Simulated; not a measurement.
# TiPt (Pm-3m): elastic constants with PBEsol

Aim: the elastic constants of TiPt with PBEsol.

All numbers are computed with an electronic-structure code; they aren't measurements. Logs are shortened: lines on timing, memory, paths and dates and some standing lists are left out, and cuts for length are marked.

## (1) Starting point

The structure is cubic, space group Pm-3m (No. 221). Conventional cell: a = 3.192 Å, b = 3.192 Å, c = 3.192 Å, α = 90.00°, β = 90.00°, γ = 90.00°. Pt (site symmetry m-3m) is surrounded by 8 Ti at 2.76 Å. Ti (site symmetry m-3m) is surrounded by 8 Pt at 2.76 Å.

## (2) Elastic constants, PBEsol

input.yaml

```yaml
crystal:
  lattice:
    - [3.192, 0.0, 0.0]
    - [0.0, 3.192, 0.0]
    - [0.0, 0.0, 3.192]
  atoms:
    - { symbol: Pt, position: [0.0, 0.0, 0.0] }
    - { symbol: Ti, position: [0.5, 0.5, 0.5] }
hamiltonian:
  xc: pbesol
  pseudopotentials: { kind: paw }
kpoints:
  mp_grid: { grid: [6, 6, 6] }
scf:
  occupations: { method: fermi_dirac, width: 0.05 }
output:
  forces: true
  stress: true
elastic:
  mode: relaxed_ion
  stencil: two_point
```

Potentials or basis: built-in PAW.

Launch:

```
dft run input.yaml --threads 2 --pin off --max-ram 5632MiB --backend cpu --events-out ev --progress --plain --runs-dir out
```

Log:

```text
Warning: RAYON_NUM_THREADS=2 ignored (pool sized by the plan → 2); use --threads N
Engine: dft, x86_64-unknown-linux-gnu
Pseudopotentials: kind: paw
Pseudopotential: Pt, paw, valence charge 18, recommended cutoff 420 eV (normal), Pt.paw
Pseudopotential: Ti, paw, valence charge 12, recommended cutoff 420 eV (normal), Ti.paw
Functional definition: PBEsol
  exchange = pbesol_x
  correlation = pbesol_c
Crystal: 2 atoms, lattice volume = 32.523 Å³
Basis set: ecut = 420 eV, 619 PW (Γ), exchange–correlation on 48×48×48 points (8 copies of the dense FFT grid, shifted against one another)
Bands: 19, of which v1, the nominal top of the filled ones, is band 15 counted from 1 (14 counted from 0)
Symmetry: 48 space group operations
Space group: Pm-3m (ITA 221), of the structure as read, at distance tolerance 3.2e-5 Å
k-points: 20 of 216
Non-local potential: Pt, projectors of the file, l = 0: 3, l = 1: 2, l = 2: 2, l = 3: 1
Non-local potential: Ti, projectors of the file, l = 0: 3, l = 1: 2, l = 2: 3, l = 3: 1
PAW form: soft (Blöchl's): semilocal exchange-correlation on the pseudo side does not see the compensation charge
PAW frozen core: Pt, regenerated for the run's functional, and the local potential with it (the file was generated under x = pbe(κ = 0.804, μ = 0.2195149727645171), c = pbe(β = 0.06672455060314922))
PAW frozen core: Ti, regenerated for the run's functional, and the local potential with it (the file was generated under x = pbe(κ = 0.804, μ = 0.2195149727645171), c = pbe(β = 0.06672455060314922))
PAW one-centre angular grid: Pt, 590 points (default); XC on 64 Gauss nodes
PAW one-centre angular grid: Ti, 590 points (default); XC on 64 Gauss nodes
Initial density: superposition of atomic densities (neutral atoms: chi_scale 0, normalization atom), corrected by the library's trained network
Initial wavefunctions: pseudopotential atomic-orbital guess
Functional: x = pbesol(κ = 0.804, μ = 0.12345679012345678), c = pbesol(β = 0.046)
SCF iter   1: F=—  HF=-14859.271677 eV  |F-HF|=—  |Δ(HF+E_count)|=         —  Δρ=9.35e-3  dr2=2.68e-2  ethr=1.77e-3  ⟨swp⟩=4.5  Hψ=1493  notcnv=0
preconditioner: auto → none  [metal: Δε(μ)=0.071 eV  Ē_g=4.903 eV  σ=0.050 eV  W_gap=0.34  n_scr=6 (ndim 8)  ℏωp=24.4 eV  f_vac=0.000  D(μ)=3.78/eV (n_scr^D=56)  sad-step TF]
SCF iter   2: F=—  HF=-14859.265868 eV  |F-HF|=—  |Δ(HF+E_count)|=   5.81e-3  Δρ=4.38e-3  dr2=6.27e-3  ethr=8.93e-5  ⟨swp⟩=2.1  Hψ=634  notcnv=0
SCF iter   3: F=—  HF=-14859.264236 eV  |F-HF|=—  |Δ(HF+E_count)|=   1.63e-3  Δρ=4.72e-4  dr2=6.41e-5  ethr=2.09e-5  ⟨swp⟩=2.0  Hψ=589  notcnv=0
SCF iter   4: F=—  HF=-14859.264229 eV  |F-HF|=—  |Δ(HF+E_count)|=   6.52e-6  Δρ=3.96e-5  dr2=3.26e-7  ethr=2.14e-7  ⟨swp⟩=2.5  Hψ=647  notcnv=0
SCF iter   5: F=—  HF=-14859.264231 eV  |F-HF|=—  |Δ(HF+E_count)|=   1.59e-6  Δρ=7.65e-6  dr2=1.98e-8  ethr=1.09e-9  ⟨swp⟩=2.0  Hψ=675  notcnv=0
SCF iter   6: F=—  HF=-14859.264231 eV  |F-HF|=—  |Δ(HF+E_count)|=  4.47e-10  Δρ=1.23e-6  dr2=4.11e-10  ethr=6.59e-11  ⟨swp⟩=2.2  Hψ=536  notcnv=0
SCF iter   7: F=—  HF=-14859.264231 eV  |F-HF|=—  |Δ(HF+E_count)|=  1.82e-11  Δρ=1.42e-7  dr2=4.65e-12  ethr=1.37e-12  ⟨swp⟩=2.4  Hψ=615  notcnv=0
SCF iter   8: F=-14859.264231 eV  HF=-14859.264231 eV  |F-HF|=3.64e-12  |Δ(HF+E_count)|=  7.28e-12  Δρ=1.48e-8  dr2=5.79e-14  ethr=1.00e-12  ⟨swp⟩=3.0  Hψ=1450  notcnv=0
SCF 1 converged in 8 iterations: F = -14859.264231 eV  dr2 = 5.79e-14
Crystal: 2 atoms, lattice volume = 32.458 Å³
Symmetry: 16 space group operations
k-points: 40 of 216
Initial density: handed on by an earlier stage of this run
Initial wavefunctions: those handed on with the density
iter 1 solved again at ethr=7.98e-7 eV; its pass at ethr=3.10e-3 eV (dr2=2.39e-4 eV) is discarded
SCF iter   1: F=—  HF=-14859.268040 eV  |F-HF|=—  |Δ(HF+E_count)|=         —  Δρ=6.37e-4  dr2=2.25e-4  ethr=7.98e-7  ⟨swp⟩=2.1  Hψ=3727  notcnv=0
preconditioner: auto → none  [metal: Δε(μ)=0.050 eV  Ē_g=4.881 eV  σ=0.050 eV  W_gap=0.25  n_scr=6 (ndim 8)  ℏωp=24.4 eV  f_vac=0.000  D(μ)=3.97/eV (n_scr^D=56)]
SCF iter   2: F=—  HF=-14859.268018 eV  |F-HF|=—  |Δ(HF+E_count)|=   2.25e-5  Δρ=2.25e-4  dr2=2.24e-5  ethr=7.50e-7  ⟨swp⟩=1.4  Hψ=791  notcnv=0
SCF iter   3: F=—  HF=-14859.268008 eV  |F-HF|=—  |Δ(HF+E_count)|=   1.03e-5  Δρ=7.57e-5  dr2=2.92e-6  ethr=7.45e-8  ⟨swp⟩=1.9  Hψ=896  notcnv=0
SCF iter   4: F=—  HF=-14859.268003 eV  |F-HF|=—  |Δ(HF+E_count)|=   4.25e-6  Δρ=1.20e-5  dr2=2.56e-8  ethr=9.72e-9  ⟨swp⟩=2.2  Hψ=1055  notcnv=0
SCF iter   5: F=—  HF=-14859.268003 eV  |F-HF|=—  |Δ(HF+E_count)|=   9.40e-9  Δρ=2.47e-6  dr2=1.44e-9  ethr=8.53e-11  ⟨swp⟩=2.0  Hψ=1336  notcnv=0
SCF iter   6: F=—  HF=-14859.268003 eV  |F-HF|=—  |Δ(HF+E_count)|=  2.33e-10  Δρ=8.67e-7  dr2=1.51e-10  ethr=4.80e-12  ⟨swp⟩=2.4  Hψ=1104  notcnv=0
SCF iter   7: F=—  HF=-14859.268003 eV  |F-HF|=—  |Δ(HF+E_count)|=  5.46e-11  Δρ=1.17e-7  dr2=5.79e-12  ethr=5.03e-13 (applied; sched 1.00e-12)  ⟨swp⟩=2.1  Hψ=1301  notcnv=0
SCF iter   8: F=—  HF=-14859.268003 eV  |F-HF|=—  |Δ(HF+E_count)|=  3.64e-12  Δρ=2.45e-8  dr2=2.22e-13  ethr=1.93e-14 (applied; sched 1.00e-12)  ⟨swp⟩=2.4  Hψ=1155  notcnv=0
SCF iter   9: F=-14859.268003 eV  HF=-14859.268003 eV  |F-HF|=3.64e-12  |Δ(HF+E_count)|=    0.00e0  Δρ=7.26e-9  dr2=1.88e-14  ethr=1.00e-12  ⟨swp⟩=3.5  Hψ=2179  notcnv=0
SCF 2 converged in 9 iterations: F = -14859.268003 eV  dr2 = 1.88e-14
Crystal: 2 atoms, lattice volume = 32.588 Å³
iter 1 solved again at ethr=5.32e-11 eV; its pass at ethr=3.10e-3 eV (dr2=1.60e-8 eV) is discarded
SCF iter   1: F=—  HF=-14859.260380 eV  |F-HF|=—  |Δ(HF+E_count)|=         —  Δρ=2.38e-5  dr2=1.61e-8  ethr=5.32e-11  ⟨swp⟩=2.4  Hψ=3835  notcnv=0
preconditioner: auto → none  [metal: Δε(μ)=0.049 eV  Ē_g=4.863 eV  σ=0.050 eV  W_gap=0.24  n_scr=6 (ndim 8)  ℏωp=24.3 eV  f_vac=0.000  D(μ)=3.97/eV (n_scr^D=56)]
SCF iter   2: F=—  HF=-14859.260373 eV  |F-HF|=—  |Δ(HF+E_count)|=   6.90e-6  Δρ=1.17e-5  dr2=2.77e-9  ethr=5.32e-11  ⟨swp⟩=2.1  Hψ=1112  notcnv=0
SCF iter   3: F=—  HF=-14859.260373 eV  |F-HF|=—  |Δ(HF+E_count)|=   9.35e-9  Δρ=1.37e-6  dr2=4.30e-11  ethr=9.22e-12  ⟨swp⟩=1.8  Hψ=817  notcnv=0
SCF iter   4: F=—  HF=-14859.260373 eV  |F-HF|=—  |Δ(HF+E_count)|=  1.18e-10  Δρ=2.56e-7  dr2=2.82e-12  ethr=1.43e-13 (applied; sched 1.00e-12)  ⟨swp⟩=2.4  Hψ=1258  notcnv=0
SCF iter   5: F=-14859.260373 eV  HF=-14859.260373 eV  |F-HF|=7.28e-12  |Δ(HF+E_count)|=  1.27e-11  Δρ=3.34e-8  dr2=4.41e-14  ethr=1.00e-12  ⟨swp⟩=3.0  Hψ=2903  notcnv=0
SCF 3 converged in 5 iterations: F = -14859.260373 eV  dr2 = 4.41e-14
Symmetry: 8 space group operations
k-points: 52 of 216
iter 1 solved again at ethr=3.08e-8 eV; its pass at ethr=3.10e-3 eV (dr2=9.25e-6 eV) is discarded
SCF iter   1: F=—  HF=-14859.264238 eV  |F-HF|=—  |Δ(HF+E_count)|=         —  Δρ=2.21e-4  dr2=4.53e-6  ethr=3.08e-8  ⟨swp⟩=2.1  Hψ=4892  notcnv=0
preconditioner: auto → none  [metal: Δε(μ)=0.042 eV  Ē_g=4.874 eV  σ=0.050 eV  W_gap=0.21  n_scr=6 (ndim 8)  ℏωp=24.4 eV  f_vac=0.000  D(μ)=3.96/eV (n_scr^D=56)]
SCF iter   2: F=—  HF=-14859.264227 eV  |F-HF|=—  |Δ(HF+E_count)|=   1.09e-5  Δρ=1.07e-4  dr2=1.02e-6  ethr=1.51e-8  ⟨swp⟩=1.0  Hψ=988  notcnv=0
SCF iter   3: F=—  HF=-14859.264229 eV  |F-HF|=—  |Δ(HF+E_count)|=   2.02e-6  Δρ=4.17e-6  dr2=2.02e-9  ethr=3.41e-9  ⟨swp⟩=1.0  Hψ=988  notcnv=0
SCF iter   4: F=—  HF=-14859.264229 eV  |F-HF|=—  |Δ(HF+E_count)|=   1.77e-9  Δρ=8.06e-7  dr2=1.10e-10  ethr=6.74e-12  ⟨swp⟩=2.0  Hψ=1763  notcnv=0
SCF iter   5: F=—  HF=-14859.264229 eV  |F-HF|=—  |Δ(HF+E_count)|=  2.73e-11  Δρ=1.57e-7  dr2=2.36e-12  ethr=3.66e-13 (applied; sched 1.00e-12)  ⟨swp⟩=2.5  Hψ=1641  notcnv=0
SCF iter   6: F=—  HF=-14859.264229 eV  |F-HF|=—  |Δ(HF+E_count)|=  3.64e-12  Δρ=4.96e-8  dr2=1.98e-13  ethr=1.00e-12  ⟨swp⟩=4.1  Hψ=3401  notcnv=0
SCF iter   7: F=-14859.264229 eV  HF=-14859.264229 eV  |F-HF|=3.64e-12  |Δ(HF+E_count)|=  5.46e-12  Δρ=1.19e-8  dr2=1.00e-14  ethr=1.00e-12  ⟨swp⟩=3.7  Hψ=2879  notcnv=0
SCF 4 converged in 7 iterations: F = -14859.264229 eV  dr2 = 1.00e-14
iter 1 solved again at ethr=7.23e-11 eV; its pass at ethr=3.10e-3 eV (dr2=2.17e-8 eV) is discarded
SCF iter   1: F=—  HF=-14859.264235 eV  |F-HF|=—  |Δ(HF+E_count)|=         —  Δρ=1.53e-5  dr2=2.10e-8  ethr=7.23e-11  ⟨swp⟩=1.6  Hψ=4350  notcnv=0
SCF iter   2: F=—  HF=-14859.264229 eV  |F-HF|=—  |Δ(HF+E_count)|=   6.32e-6  Δρ=7.20e-6  dr2=3.17e-9  ethr=7.00e-11  ⟨swp⟩=2.7  Hψ=1700  notcnv=0
SCF iter   3: F=—  HF=-14859.264229 eV  |F-HF|=—  |Δ(HF+E_count)|=   3.81e-9  Δρ=1.41e-6  dr2=7.41e-11  ethr=1.06e-11  ⟨swp⟩=1.8  Hψ=1077  notcnv=0
SCF iter   4: F=—  HF=-14859.264229 eV  |F-HF|=—  |Δ(HF+E_count)|=  1.56e-10  Δρ=3.24e-7  dr2=1.99e-12  ethr=2.47e-13 (applied; sched 1.00e-12)  ⟨swp⟩=2.0  Hψ=1355  notcnv=0
SCF iter   5: F=-14859.264229 eV  HF=-14859.264229 eV  |F-HF|=1.82e-12  |Δ(HF+E_count)|=  1.27e-11  Δρ=2.35e-8  dr2=3.38e-14  ethr=1.00e-12  ⟨swp⟩=4.0  Hψ=3272  notcnv=0
SCF 5 converged in 5 iterations: F = -14859.264229 eV  dr2 = 3.38e-14
SCF converged after 8 iterations
Free energy (F): -14859.264231 eV
Harris-Foulkes:  -14859.264231 eV  (|F-HF|=3.64e-12)
Internal energy: -14859.232640 eV  (E = F + TS)
E sigma→0 (E₀):  -14859.248435 eV
Entropy (-TS):   -0.031591 eV (-15.795 meV/atom)
Fermi energy:    18.243599 eV
--- Per-component energies (eV) ---
  E_band       = -336.683089
  E_kinetic    = 908.557870
  E_local      = -2442.815859  (includes V_loc(G=0)·N_el)
  E_nonlocal   = 210.279286
  E_hartree    = 936.459267
  E_xc         = -357.480965
  E_vxc        = -424.468024  (∫ρ·V_xc dr)
  E_paw        = -10338.154385  (= ΣΔE_a)
  E_vpaw       = -461.155204  (= ΣTr[D̂ρ^β])
  E_aug_tail   = 0.000305  (compensation charges beyond the density's cutoff)
  E_ewald      = -3776.504524
  E_core_change = 0.426365  (= ΣΔE_core)
  E_smearing   = -0.031591  (= −TS)
  E_closure    = -0.000000  (closes the sum)
  Σ components = -14859.264231   (vs F -14859.264231, Δ=0.00e0)
--- Forces (eV/Å), atoms counted from 1 ---
  atom   1  Pt    -0.00000000     0.00000000    -0.00000000
  atom   2  Ti     0.00000000    -0.00000000     0.00000000
  max |Σ_I F_I| component: 5.40e-29 eV/Å
--- Stress (GPa, compression-positive) ---
       -9.396432       0.000000       0.000000
        0.000000      -9.396432       0.000000
        0.000000       0.000000      -9.396432
  P = ⅓ Tr σ = -9.3964 GPa (-93.964 kbar)
--- Band table (eV; the first three rows and the last of 20) ---
  k-point 0: bands = ["-80.6577", "-39.1522", "-34.8059", "-34.8059", "-34.8059", "-15.4144", "-15.4144", "-15.4144", "9.5560", "12.6218", "12.6218", "15.2218", "15.2218", "15.2218", "18.8409", "18.8409", "20.4294", "20.4294", "20.4294"]
  k-point 1: bands = ["-80.6573", "-39.1500", "-34.8166", "-34.8048", "-34.8048", "-15.4556", "-15.4128", "-15.4128", "10.0669", "12.8202", "12.9449", "15.1153", "15.1153", "15.3408", "18.4775", "18.9377", "19.7295", "19.7295", "20.2309"]
  k-point 2: bands = ["-80.6567", "-39.1455", "-34.8378", "-34.8025", "-34.8025", "-15.5372", "-15.4096", "-15.4096", "11.3354", "13.3012", "13.7277", "14.9136", "14.9136", "15.6090", "17.6755", "18.5668", "18.7664", "18.7664", "19.8069"]
  k-point 19: bands = ["-80.6539", "-39.1123", "-34.8462", "-34.8462", "-34.8462", "-15.5417", "-15.5417", "-15.5417", "13.4898", "13.4898", "13.4898", "16.2688", "16.2688", "16.2688", "16.7551", "16.7551", "20.4212", "20.4212", "22.0027"]
--- Elastic constants: 2 strain directions × 2 members + reference (group order 48) ---
  dense FFT box of the reference and of every strained cell: 24×24×24
  strains applied: 11, 23; error gains: componentwise 1.00 (the most a stress slope's error grows in a printed constant), spectral 1.73 (1 for all six strains in a standard setting)
  C = ∂σ_k/∂η_j (tension-positive GPa; Voigt order 11 22 33 23 13 12):
       125.757    175.755    175.755     -0.000     -0.000     -0.000
       175.755    125.757    175.755     -0.000     -0.000     -0.000
       175.755    175.755    125.757     -0.000     -0.000     -0.000
         0.000      0.000     -0.000     28.006      0.000     -0.000
         0.000      0.000     -0.000      0.000     28.006      0.000
         0.000     -0.000     -0.000      0.000      0.000     28.006
  reference stress σ⁰ (GPa):      9.396      9.396      9.396     -0.000     -0.000     -0.000
  C* (energy form; C + prestress term) asymmetry max|C*_kj − C*_jk| = 2.842e-14 GPa — a small one proves nothing (zero by symmetry where the batch's group is 432, −43m or m−3m); a large one is finite-difference/SCF noise where every solve meets its electron count
  moduli (Voigt/Reuss/Hill, GPa): K = 159.09/159.09/159.09   G = 6.80/184.41/95.61   E = 238.95   ν = 0.250
  mechanically stable: NO (min eigenvalue of sym C = -50.00 GPa)
  strain η (Voigt 11):  stress-route row diagonal C_11 = 125.76 GPa, energy-path curvature d²(F+E_count+ΔE)/dδ²/Ω₀ = 125.52 GPa
         δ    σ_11 (GPa)             F (eV)   n_scf  n_hpsi   n_pw
    -2.000e-3       9.1397      -14859.2680035       9   14104    653   relax 0 steps, max|allowed force component| 1.26e-29 eV/Å
     2.000e-3       9.6427      -14859.2603730       5   10485    655   relax 0 steps, max|allowed force component| 4.73e-30 eV/Å
  strain η (Voigt 23):  stress-route row diagonal C_44 = 28.01 GPa, energy-path curvature d²(F+E_count+ΔE)/dδ²/Ω₀ = 23.28 GPa
         δ    σ_23 (GPa)             F (eV)   n_scf  n_hpsi   n_pw
    -2.000e-3      -0.0560      -14859.2642288       7   17280    655   relax 0 steps, max|allowed force component| 3.94e-31 eV/Å
     2.000e-3       0.0560      -14859.2642288       5   12482    655   relax 0 steps, max|allowed force component| 1.26e-29 eV/Å
```

Wall time 14 s (2 threads of Intel Xeon at 2.50GHz (Skylake/Cascade Lake), shared host); peak memory 0.37 GiB.

What came out:

```yaml
Free_energy: -14859.2642 eV
Pressure: -9.4 GPa
Band_gap_on_the_k_mesh: none (metal or under the smearing width)
Elastic_constants_C11_C12_C44: 126, 176, 28 GPa
Voigt_bulk_modulus: 159 GPa
```

Levels at points of the mesh, in eV from the Fermi level:
```tsv
k point	band 12	band 13	band 14	band 15	band 16	band 17	band 18	band 19
(0.00, 0.00, 0.00)	-3.02	-3.02	-3.02	0.60	0.60	2.19	2.19	2.19
(0.00, 0.00, -0.50)	-3.43	-3.43	-2.48	-1.04	-0.80	0.15	0.15	1.33
(0.00, -0.50, -0.50)	-4.20	-1.55	-0.93	-0.03	-0.03	0.99	2.12	2.41
(-0.50, -0.50, -0.50)	-1.97	-1.97	-1.97	-1.49	-1.49	2.18	2.18	3.76
```

Elastic tensor in Voigt notation (GPa, in the Cartesian axes of the cell as first typed):
```
126 176 176   0   0   0
176 126 176   0   0   0
176 176 126   0   0   0
  0   0   0  28   0   0
  0   0   0   0  28   0
  0   0   0   0   0  28
```

Caveat: the cell is more than 3 GPa from zero pressure, which shifts response properties; the elastic tensor has a negative eigenvalue, so either the cell is unstable as it stands or the mesh is too thin; the PAW data sets come from PBE, with cores solved anew for the run's functional, which leaves a small shift of forces and pressure.
